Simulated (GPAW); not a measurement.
A run of GPAW 26.7.0 is set up as follows.

run.py

```python
from ase import Atoms
from ase.dft.bandgap import bandgap
from ase.io import write
from ase.units import GPa
from gpaw import GPAW, PW

atoms = Atoms(['Nb', 'Ti', 'Ti', 'Ti'],
              cell=[[4.133433, 0.0, 0.0],
                    [0.0, 4.133433, 0.0],
                    [0.0, 0.0, 4.133433]],
              scaled_positions=[[0.0, 0.0, 0.0],
                                [0.5, 0.5, 0.0],
                                [0.5, 0.0, 0.5],
                                [0.0, 0.5, 0.5]],
              pbc=True)

calc = GPAW(mode=PW(600),
            xc='LDA',
            kpts={'size': (7, 7, 7), 'gamma': True},
            occupations={'name': 'fermi-dirac', 'width': 0.05},
            nbands=45,
            convergence={'density': 1e-05, 'energy': 1e-05},
            maxiter=150,
            txt='gpaw.txt')
atoms.calc = calc
energy = atoms.get_potential_energy()
forces = atoms.get_forces()
stress = atoms.get_stress()
calc.write('gs.gpw')
write('result.traj', atoms)
print(f'Energy: {energy:.6f} eV')
print('Forces (eV/A):')
print(forces.round(4))
print('Stress (GPa):', (stress / GPa).round(3))
print('Fermi level:', round(calc.get_fermi_level(), 4), 'eV')
print(f'Gap: {bandgap(calc)[0]:.4f} eV, direct: {bandgap(calc, direct=True)[0]:.4f} eV')

path = atoms.cell.bandpath('GXMGRX,MR', npoints=100, eps=1e-4)
bs_calc = calc.fixed_density(kpts=path, symmetry='off', nbands=65,
                             convergence={'bands': 'CBM+6.0', 'eigenstates': 1e-6}, txt='bands.txt')
bs = bs_calc.band_structure()
bs.write('bs.json')
print(f'Gap on the path: {bandgap(bs_calc)[0]:.4f} eV')
```

Potentials or basis: the program's PAW data sets (release 1.2.1) made for this functional, pw.

The run is started by

```bash
$ OMP_NUM_THREADS=1 python run.py
```

Question: What does it give for the band gap along the path?

Answer: None (metal or under the smearing width).

Question: Predict the pressure.

Answer: -9.7 GPa.

Levels at the corners of the path, in eV from the Fermi level:
| point | band 20 | band 21 | band 22 | band 23 | band 24 | band 25 | band 26 | band 27 | band 28 | band 29 |
| --- | --- | --- | --- | --- | --- | --- | --- | --- | --- | --- |
| Γ | -2.55 | -2.18 | -2.18 | -2.18 | 0.68 | 0.68 | 0.68 | 2.43 | 2.43 | 3.04 |
| X | -1.49 | -1.22 | -0.88 | -0.88 | -0.67 | -0.32 | -0.32 | 0.95 | 1.03 | 1.89 |
| M | -1.93 | -0.85 | -0.85 | -0.62 | -0.43 | -0.29 | -0.20 | -0.12 | -0.12 | 1.52 |
| Γ | -2.55 | -2.18 | -2.18 | -2.18 | 0.68 | 0.68 | 0.68 | 2.43 | 2.43 | 3.04 |
| R | -2.58 | 0.30 | 0.30 | 0.55 | 0.55 | 0.55 | 0.60 | 0.62 | 0.62 | 0.62 |
| X | -1.49 | -1.22 | -0.88 | -0.88 | -0.67 | -0.32 | -0.32 | 0.95 | 1.03 | 1.89 |
| M | -1.93 | -0.85 | -0.85 | -0.62 | -0.43 | -0.29 | -0.20 | -0.12 | -0.12 | 1.52 |
| R | -2.58 | 0.30 | 0.30 | 0.55 | 0.55 | 0.55 | 0.60 | 0.62 | 0.62 | 0.62 |

Run time: the LDA band structure behind this (4 atoms in its input) took 2.9 min (wall time) on one thread of Arm Neoverse V1. The host was shared with other jobs.
